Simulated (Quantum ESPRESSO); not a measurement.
# EuMn2P2 (P-3m1) in Quantum ESPRESSO: reference runs

Aim: a first look at EuMn2P2 with PBE, on the cell as given.

Program: Quantum ESPRESSO 7.5. These are calculated values, not measurements. Logs are shortened: lines on timing, memory, paths and dates and some standing lists are left out, and cuts for length are marked.

**Experimental background.**

“Magnetic phase crossover in strongly correlated EuMn2P2”, 2022, arxiv:2209.01707 reports, for a bulk crystal of EuMn2P2: band gap 0.2 eV (from transport).

The runs below are set against these values where they give the same quantity.

### Step 1. The structure

The structure is trigonal, space group P-3m1 (No. 164). Conventional cell: a = 4.143 Å, b = 4.143 Å, c = 7.034 Å, α = 90.00°, β = 90.00°, γ = 120.00°. Around Eu (site symmetry -3m) lie 6 P at 3.01 Å. Around Mn (site symmetry 3m) lie 4 P at 2.53 to 2.54 Å. P (site symmetry 3m) has 4 Mn at 2.53 to 2.54 Å as nearest neighbours.

### Step 2. Single point, PBE, collinear spin, ferromagnetic start

pw.in

```
&CONTROL
  calculation = 'scf'
  prefix = 'pwscf'
  outdir = './tmp'
  pseudo_dir = './pseudo'
  tprnfor = .true.
  tstress = .true.
  disk_io = 'low'
/
&SYSTEM
  ibrav = 0
  celldm(1) = 8
  nat = 5
  ntyp = 3
  ecutwfc = 65
  ecutrho = 780
  nbnd = 42
  occupations = 'smearing'
  smearing = 'fd'
  degauss = 0.00367493
  nspin = 2
  starting_magnetization(1) = 0.4118
  starting_magnetization(2) = 0.2667
  starting_magnetization(3) = 0
/
&ELECTRONS
  conv_thr = 1d-09
  electron_maxstep = 120
  mixing_beta = 0.3
/
ATOMIC_SPECIES
Eu   151.9640 Eu.paw.z_17.atompaw.wentzcovitch.v1.2.upf
Mn    54.9380 mn_pbe_v1.5.uspp.F.UPF
P     30.9738 P.pbe-n-rrkjus_psl.1.0.0.UPF
CELL_PARAMETERS alat
  0.9786419167906   0.0000000000000   0.0000000000000
 -0.4893209583953   0.8475287611539   0.0000000000000
  0.0000000000000   0.0000000000000   1.6615416950772
ATOMIC_POSITIONS crystal
Eu     0.0000000000    0.0000000000    0.0000000000
Mn     0.6666666667    0.3333333333    0.3800000000
Mn     0.3333333333    0.6666666667    0.6200000000
P      0.6666666667    0.3333333333    0.7400000000
P      0.3333333333    0.6666666667    0.2600000000
K_POINTS automatic
8 8 4 0 0 0
```

pp_density.in

```
&INPUTPP
  prefix = 'pwscf'
  outdir = './tmp'
  filplot = 'density.dat'
  plot_num = 0
/
&PLOT
  nfile = 1
  filepp(1) = 'density.dat'
  iflag = 3
  output_format = 6
  fileout = 'density.cube'
/
```

pp_potential.in

```
&INPUTPP
  prefix = 'pwscf'
  outdir = './tmp'
  filplot = 'potential.dat'
  plot_num = 11
/
&PLOT
  nfile = 1
  filepp(1) = 'potential.dat'
  iflag = 3
  output_format = 6
  fileout = 'potential.cube'
/
```

pp_spin.in

```
&INPUTPP
  prefix = 'pwscf'
  outdir = './tmp'
  filplot = 'spin.dat'
  plot_num = 6
/
&PLOT
  nfile = 1
  filepp(1) = 'spin.dat'
  iflag = 3
  output_format = 6
  fileout = 'spin.cube'
/
```

Potentials or basis: SSSP 1.3 efficiency PBE.

The run is started by

```console
> OMP_NUM_THREADS=1 mpirun -n 2 pw.x -nk 2 -in pw.in > pw.out
> OMP_NUM_THREADS=1 mpirun -n 1 pp.x -in pp_density.in > pp_density.out
> OMP_NUM_THREADS=1 mpirun -n 1 pp.x -in pp_potential.in > pp_potential.out
> OMP_NUM_THREADS=1 mpirun -n 1 pp.x -in pp_spin.in > pp_spin.out
```

pw.out:

```text
This program is part of the open-source Quantum ESPRESSO suite
     for quantum simulation of materials; please cite
         "P. Giannozzi et al., J. Phys.:Condens. Matter 21 395502 (2009);
         "P. Giannozzi et al., J. Phys.:Condens. Matter 29 465901 (2017);
         "P. Giannozzi et al., J. Chem. Phys. 152 154105 (2020);
     in publications or presentations arising from this work. More details at

     file Eu.paw.z_17.atompaw.wentzcovitch.v1.2.upf: wavefunction(s)  6S 0P 5D 0D 4F 0F renormalized
     Message from routine setup:
     using ibrav=0 with symmetry is DISCOURAGED, use correct ibrav instead
[... 6 lines left out ...]
     --------------------
     sticks:   dense  smooth     PW     G-vecs:    dense   smooth      PW
     Sum        3295    1099    313               259781    49863    7633

     Using Slab Decomposition

     bravais-lattice index     =            0
     lattice parameter (alat)  =       8.0000  a.u.
     unit-cell volume          =     705.6014 (a.u.)^3
     number of atoms/cell      =            5
     number of atomic types    =            3
     number of electrons       =        57.00
     number of Kohn-Sham states=           42
     kinetic-energy cutoff     =      65.0000  Ry
     charge density cutoff     =     780.0000  Ry
     scf convergence threshold =      1.0E-09
     mixing beta               =       0.3000
     number of iterations used =            8  plain     mixing
     Exchange-correlation= PBE
                           (   1   4   3   4   0   0   0)

     celldm(1)=   8.000000  celldm(2)=   0.000000  celldm(3)=   0.000000
     celldm(4)=   0.000000  celldm(5)=   0.000000  celldm(6)=   0.000000

     crystal axes: (cart. coord. in units of alat)
               a(1) = (   0.978642   0.000000   0.000000 )
               a(2) = (  -0.489321   0.847529   0.000000 )
               a(3) = (   0.000000   0.000000   1.661542 )

     reciprocal axes: (cart. coord. in units 2 pi/alat)
               b(1) = (  1.021824  0.589950 -0.000000 )
               b(2) = (  0.000000  1.179901  0.000000 )
               b(3) = (  0.000000 -0.000000  0.601851 )

     PseudoPot. # 1 for Eu read from file:
     Eu.paw.z_17.atompaw.wentzcovitch.v1.2.upf
     Pseudo is Projector augmented-wave + core cor, Zval = 17.0
     Generated using ATOMPAW code
     Shape of augmentation charge: BESSEL
     Using radial grid of 1109 points,  8 beta functions with:
                l(1) =   0
                l(2) =   0
                l(3) =   1
                l(4) =   1
                l(5) =   2
                l(6) =   2
                l(7) =   3
                l(8) =   3
     Q(r) pseudized with 0 coefficients

     PseudoPot. # 2 for Mn read from file:
     mn_pbe_v1.5.uspp.F.UPF
     Pseudo is Ultrasoft + core correction, Zval = 15.0
     Generated by new atomic code, or converted to UPF format
     Using radial grid of  859 points,  6 beta functions with:
                l(1) =   0
                l(2) =   0
                l(3) =   1
                l(4) =   1
                l(5) =   2
                l(6) =   2
     Q(r) pseudized with  8 coefficients,  rinner =    0.950   0.950   0.950
                                                       0.950   0.950

     PseudoPot. # 3 for P  read from file:
     P.pbe-n-rrkjus_psl.1.0.0.UPF
     Pseudo is Ultrasoft + core correction, Zval =  5.0
     Generated using "atomic" code by A. Dal Corso  v.5.1
     Using radial grid of 1147 points,  6 beta functions with:
                l(1) =   0
                l(2) =   0
                l(3) =   1
                l(4) =   1
                l(5) =   2
                l(6) =   2
     Q(r) pseudized with 0 coefficients

     atomic species   valence    mass     pseudopotential
     Eu               17.00   151.96400     Eu( 1.00)
     Mn               15.00    54.93800     Mn( 1.00)
     P                 5.00    30.97380     P ( 1.00)

     Starting magnetic structure
     atomic species   magnetization
     Eu              0.412
     Mn              0.267
     P               0.000

     12 Sym. Ops., with inversion, found

   Cartesian axes

     site n.     atom                  positions (alat units)
         1        Eu     tau(   1) = (   0.0000000   0.0000000   0.0000000  )
         2        Mn     tau(   2) = (   0.4893210   0.2825096   0.6313858  )
         3        Mn     tau(   3) = (  -0.0000000   0.5650192   1.0301559  )
         4        P      tau(   4) = (   0.4893210   0.2825096   1.2295409  )
         5        P      tau(   5) = (  -0.0000000   0.5650192   0.4320008  )

     number of k points=    35  Fermi-Dirac smearing, width (Ry)=  0.0037
                       cart. coord. in units 2pi/alat
        k(    1) = (   0.0000000   0.0000000   0.0000000), wk =   0.0039062
        k(    2) = (   0.0000000   0.0000000   0.1504627), wk =   0.0078125
        k(    3) = (   0.0000000   0.0000000  -0.3009253), wk =   0.0039062
        k(    4) = (   0.0000000   0.1474876   0.0000000), wk =   0.0234375
        k(    5) = (   0.0000000   0.1474876   0.1504627), wk =   0.0234375
        k(    6) = (   0.0000000   0.1474876  -0.3009253), wk =   0.0234375
[... 27 lines left out ...]
        k(   34) = (  -0.1277280   0.3687191  -0.1504627), wk =   0.0468750
        k(   35) = (  -0.1277280   0.5162067  -0.1504627), wk =   0.0468750

     Dense  grid:   259781 G-vectors     FFT dimensions: (  72,  72, 120)

     Smooth grid:    49863 G-vectors     FFT dimensions: (  45,  45,  72)

     Check: negative core charge=   -0.000007
     Generating pointlists ...
     new r_m :   0.2934 (alat units)  2.3471 (a.u.) for type    1
     new r_m :   0.2467 (alat units)  1.9739 (a.u.) for type    2
     new r_m :   0.2467 (alat units)  1.9739 (a.u.) for type    3

     Initial potential from superposition of free atoms

     starting charge      55.9948, renormalised to      57.0000
     Starting wfcs are   66 randomized atomic wfcs
     Checking if some PAW data can be deallocated...

     Self-consistent Calculation

     iteration #  1     ecut=    65.00 Ry     beta= 0.30
     Davidson diagonalization with overlap
     ethr =  1.00E-02,  avg # of iterations =  2.5

     total energy              =   -1092.89611027 Ry
     estimated scf accuracy    <       1.11337705 Ry
[... 79 lines left out ...]
     total magnetization       =    14.44 Bohr mag/cell
     absolute magnetization    =    14.87 Bohr mag/cell

     iteration #  9     ecut=    65.00 Ry     beta= 0.30
     Davidson diagonalization with overlap
     c_bands:  1 eigenvalues not converged
     ethr =  3.00E-06,  avg # of iterations =  9.6

     negative rho (up, down):  0.000E+00 1.317E-05

     total energy              =   -1093.26184203 Ry
     estimated scf accuracy    <       0.00030532 Ry
[... 150 lines left out ...]
     iteration # 24     ecut=    65.00 Ry     beta= 0.30
     Davidson diagonalization with overlap
     ethr =  2.16E-12,  avg # of iterations =  3.7

     Magnetic moment per site  (integrated on atomic sphere of radius R)
     atom   1 (R=0.293)  charge= 14.6567  magn=  6.6195
     atom   2 (R=0.247)  charge= 13.1843  magn=  3.3867
     atom   3 (R=0.247)  charge= 13.1843  magn=  3.3867
     atom   4 (R=0.247)  charge=  3.2563  magn= -0.0968
     atom   5 (R=0.247)  charge=  3.2563  magn= -0.0968

     End of self-consistent calculation

 ------ SPIN UP ------------

          k = 0.0000 0.0000 0.0000 (  6221 PWs)   bands (ev):

   -70.7719 -70.7633 -39.5582 -39.5582 -39.5301 -39.5301 -39.4416 -39.4146
   -31.1118  -9.8918  -9.7384  -9.7384  -0.8961   0.2622   5.2891   6.5092
     6.5092   6.6701   6.6701   6.6704   7.7216   7.7216   8.3138   8.5257
     8.5257   9.5916   9.7706   9.7706   9.9143   9.9398   9.9398   9.9577
    10.0328  10.0328  11.4720  11.6252  11.6811  11.6811  12.3462  12.7363
    12.7363  13.2370
[... 111 lines left out ...]
   -70.7690 -70.7661 -39.5615 -39.5555 -39.5408 -39.5275 -39.4296 -39.4210
   -31.1017  -9.9717  -9.8328  -9.7898   0.1062   0.4278   5.1980   5.6932
     6.5967   6.8233   7.1561   7.2535   7.5476   7.7801   7.8863   8.0998
     8.4527   8.6676   8.7205   8.7631   9.3145   9.8426   9.8749   9.8756
     9.9166   9.9524   9.9541  10.2380  10.6614  11.9680  13.5041  14.2048
    14.6664  14.8113

          k = 0.0000-0.5900-0.3009 (  6232 PWs)   bands (ev):

   -70.7690 -70.7661 -39.5615 -39.5555 -39.5407 -39.5275 -39.4295 -39.4211
   -31.1017  -9.9715  -9.8329  -9.7898   0.0465   0.5043   5.0646   5.7110
     6.6903   6.9261   7.0703   7.1631   7.5201   7.8180   7.9439   8.0366
     8.4874   8.6286   8.6580   8.7561   9.5191   9.8052   9.8617   9.8703
     9.9165   9.9476   9.9551  10.6732  10.9730  11.5380  13.4475  13.4847
    14.1957  14.8585
[... 174 lines left out ...]
   -70.7690 -70.7661 -39.5621 -39.5543 -39.5416 -39.5272 -39.4296 -39.4210
   -31.1017  -9.9530  -9.8331  -9.8091   0.1711   0.3478   5.3505   5.8267
     6.5185   6.7483   7.0532   7.2422   7.5178   7.8028   7.9061   8.0668
     8.3249   8.5197   8.7616   8.9191   9.3227   9.8374   9.8791   9.8910
     9.9226   9.9503   9.9568  10.1330  10.4316  12.4577  13.3919  14.1266
    14.8236  15.0180

 ------ SPIN DOWN ----------

          k = 0.0000 0.0000 0.0000 (  6221 PWs)   bands (ev):

   -66.8946 -66.8846 -35.8054 -35.7736 -35.6967 -35.6967 -35.6633 -35.6633
   -28.1233  -7.7340  -7.4931  -7.4931  -0.8116   0.3322   5.6944   7.7884
     7.7884   7.9654   7.9654   8.0894  10.2154  10.2154  11.4810  11.5876
    11.5876  12.1967  12.4053  12.4543  12.4543  12.8634  12.8634  13.0477
    13.6280  13.6280  14.4606  14.5326  14.5326  14.6147  14.6855  14.8187
    14.8187  15.0443
[... 111 lines left out ...]
   -66.8912 -66.8879 -35.7983 -35.7888 -35.7008 -35.6863 -35.6690 -35.6601
   -28.1097  -7.8118  -7.6374  -7.5601   0.1042   0.4508   5.7159   6.2422
     7.6296   7.7188   7.7463   8.0954   9.8490  10.2740  10.4327  10.9355
    11.4516  11.5166  11.6815  11.8078  11.9277  12.7248  13.6789  14.1220
    14.3785  14.4948  14.5146  14.5151  14.6577  14.7083  14.9655  15.5113
    15.7731  16.0526

          k = 0.0000-0.5900-0.3009 (  6232 PWs)   bands (ev):

   -66.8912 -66.8879 -35.7983 -35.7888 -35.7008 -35.6863 -35.6690 -35.6601
   -28.1097  -7.8114  -7.6376  -7.5601   0.0412   0.5278   5.6422   6.1917
     7.5450   7.7547   7.9649   8.0563  10.2211  10.2353  10.2384  10.8265
    11.4178  11.4842  11.8155  11.8633  12.0393  12.8691  13.3062  14.1087
    14.3808  14.4882  14.5581  14.5652  14.6083  14.6773  14.7589  15.2521
    15.2577  16.1707
[... 174 lines left out ...]
   -66.8912 -66.8879 -35.7983 -35.7887 -35.7015 -35.6849 -35.6700 -35.6598
   -28.1097  -7.7863  -7.6381  -7.5870   0.1796   0.3629   5.9047   6.3969
     7.3692   7.5797   7.7202   7.9526   9.9283  10.2565  10.4621  10.9416
    11.5010  11.5680  11.6741  11.8174  11.9932  12.7316  13.8417  13.9956
    14.3399  14.4707  14.4804  14.5591  14.6505  14.7640  14.9012  15.3751
    15.9152  16.1622

     the Fermi energy is    10.2854 ev

!    total energy              =   -1093.26223718 Ry
     estimated scf accuracy    <          2.7E-10 Ry
     smearing contrib. (-TS)   =      -0.00511670 Ry
     internal energy E=F+TS    =   -1093.25712048 Ry

     The total energy is F=E-TS. E is the sum of the following terms:
     one-electron contribution =    -369.97261316 Ry
     hartree contribution      =     211.42494841 Ry
     xc contribution           =     -83.16766584 Ry
     ewald contribution        =    -394.57904201 Ry
     one-center paw contrib.   =    -456.96274788 Ry

     total magnetization       =    14.04 Bohr mag/cell
     absolute magnetization    =    14.54 Bohr mag/cell

     convergence has been achieved in  24 iterations

     Forces acting on atoms (cartesian axes, Ry/au):

     atom    1 type  1   force =    -0.00000000   -0.00000000    0.00000000
     atom    2 type  2   force =    -0.00000000   -0.00000000    0.00347060
     atom    3 type  2   force =    -0.00000000   -0.00000000   -0.00347060
     atom    4 type  3   force =     0.00000000    0.00000000   -0.03091316
     atom    5 type  3   force =     0.00000000    0.00000000    0.03091316

     Total force =     0.043992     Total SCF correction =     0.000014

     Computing stress (Cartesian axis) and pressure

          total   stress  (Ry/bohr**3)                   (kbar)     P=      -80.84
  -0.00053889   0.00000000   0.00000000          -79.27        0.00        0.00
   0.00000000  -0.00053889   0.00000000            0.00      -79.27        0.00
  -0.00000000  -0.00000000  -0.00057083           -0.00       -0.00      -83.97

=------------------------------------------------------------------------------=
   JOB DONE.
=------------------------------------------------------------------------------=
```

It took 13 min on 2 MPI ranks of AMD EPYC 7R43 (Zen 3), shared host; peak memory 3 GiB.

Results:

```
Free energy                                           : -14874.5905 eV
Pressure                                              : -8.1 GPa
Largest force                                         : 0.795 eV/Å
Band gap on the k mesh                                : none (metal or under the smearing width)
Net moment                                            : 14.04 μB per cell
Absolute moment                                       : 14.54 μB per cell
Site moments                                          : Eu +6.62; Mn +3.39; P -0.10 μB
Valence electrons inside the program's atomic spheres : Eu 14.66; Mn 13.18; P 3.26
```

Forces on the atoms (eV/Å):
```
Eu   0.000  0.000  0.000
Mn   0.000  0.000  0.089
Mn   0.000  0.000 -0.089
P    0.000  0.000 -0.795
P    0.000  0.000  0.795
```

Levels at points of the mesh, in eV from the Fermi level:
Spin up:
| k point | band 33 | band 34 | band 35 | band 36 | band 37 | band 38 |
| --- | --- | --- | --- | --- | --- | --- |
| (0.00, 0.00, 0.00) | -0.25 | -0.25 | 1.19 | 1.34 | 1.40 | 1.40 |
| (0.00, 0.00, -0.50) | -0.29 | -0.15 | -0.15 | 0.87 | 0.87 | 2.12 |
| (0.00, -0.50, 0.00) | -0.36 | -0.34 | -0.20 | -0.20 | -0.06 | 1.84 |
| (0.00, -0.50, -0.50) | -0.37 | -0.34 | -0.33 | 0.39 | 0.69 | 1.25 |
Spin down:
```
             k point  band 18  band 19  band 20  band 21  band 22  band 23  band 24  band 25  band 26  band 27
  (0.00, 0.00, 0.00)    -2.32    -2.32    -2.20    -0.07    -0.07     1.20     1.30     1.30     1.91     2.12
 (0.00, 0.00, -0.50)    -2.66    -2.13    -2.13     0.16     0.16     0.97     0.97     1.29     1.42     1.62
 (0.00, -0.50, 0.00)    -2.60    -2.52    -2.16    -0.59     0.03     0.17     0.88     0.94     1.23     1.43
(0.00, -0.50, -0.50)    -2.53    -2.32    -2.23    -0.06    -0.05    -0.05     0.54     1.13     1.20     1.53
```

Caveat: spin-orbit coupling is left out, which moves the levels of the heavy elements; without U or exact exchange the f levels are misplaced, which can close gaps and shift moments and volumes; only a ferromagnetic start was run, and an antiferromagnetic order may lie lower in energy.

### Step 3. Comparison with measurements

Step 2. Against the measured gap of EuMn2P2, 0.2 eV (from transport; “Magnetic phase crossover in strongly correlated EuMn2P2”, 2022, arxiv:2209.01707), the calculated 0.00 eV is off by -0.20 eV. Spin-orbit coupling on Eu is left out. The value is that of PBE on a finite k mesh, which can miss the band edges, without temperature or zero-point motion. Semilocal functionals fall short of measured gaps as a rule. The run's magnetic order (collinear spin, ferromagnetic start) needn't be the measured crystal's.
